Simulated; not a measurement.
# RbAlH₈N₄ — ²⁷Al NMR of the central transition

Cell: a Materials Project structure (computed, not necessarily an observed phase), atoms as given.

Space group P4/n:1 (No. 85); a = 7.2469, c = 5.2668 Å.

```csv
site,Wyckoff,site symmetry,x,y,z
Rb,2c,4..,0.0000,0.5000,0.2301
Al,2a,-4..,0.5000,0.5000,0.0000
H5,8g,1,0.8183,0.9649,0.3991
H13,8g,1,0.7151,0.8276,0.1961
N,8g,1,0.8309,0.9031,0.2269
```

One atom of each set is listed.

Level of theory: DFT, r2SCAN, plane waves and PAW, scalar-relativistic, 500 eV cutoff, Γ-centred 4×4×5 k-points, Fermi–Dirac smearing 0.02 eV.

²⁷Al has I = 5/2 and Q = 146.6 mb (Pyykkö 2018); at 9.4 T its Larmor frequency is ν₀ = 104.4 MHz. Only the quadrupole interaction is simulated: positions count from each site's isotropic chemical shift, and J coupling is left out, as are shift anisotropy and dipolar coupling, which fast spinning averages.

Simulated pattern of one Al site (fast magic-angle spinning, Gaussian broadening 0.06 kHz):

offset (kHz), height and a bar:
```
   -1.402          0 
   -1.361          2 
   -1.320          5 #
   -1.278          5 ##
   -1.237          5 ##
   -1.196          6 ##
   -1.155          6 ##
   -1.113          6 ##
   -1.072          6 ##
   -1.031          6 ##
   -0.989          6 ##
   -0.948          7 ##
   -0.907          9 ###
   -0.865         40 ############
   -0.824         80 ########################
   -0.783         64 ###################
   -0.742         49 ###############
   -0.700         44 #############
   -0.659         41 ############
   -0.618         39 ############
   -0.576         39 ############
   -0.535         38 ###########
   -0.494         39 ############
   -0.453         40 ############
   -0.411         42 #############
   -0.370         45 ##############
   -0.329         51 ###############
   -0.287         60 ##################
   -0.246         84 #########################
   -0.205        100 ##############################
   -0.163         35 ##########
   -0.122          2 #
```

**Question.** Which |C_Q| and η does the pattern imply?

**Answer.** The pattern spans 1.16 kHz before broadening and its centre of gravity is at -0.539 kHz, which fixes P_Q; the places of the horns and steps fix η. That gives P_Q = 3.06 MHz, |C_Q| = 3.06 MHz and η = 0.00. The sign of C_Q can't be read from the pattern.

An axis of threefold or higher order runs through Al, so V_zz lies along it and η is zero.

With these PAW files V_zz is typically within 2 to 3 % of all-electron values, but misses above 10 % occur on Al.

Time and hardware: the run behind this (28 atoms in its input) took 69 s on one thread of Intel Xeon Platinum 8259CL (Skylake/Cascade Lake). The command was `dft run input.yaml --threads 1 --pin off --max-ram 2560MiB --backend cpu --events-out ev --progress --plain --runs-dir out`. The host was shared, so the time is rough. The program was a development build.
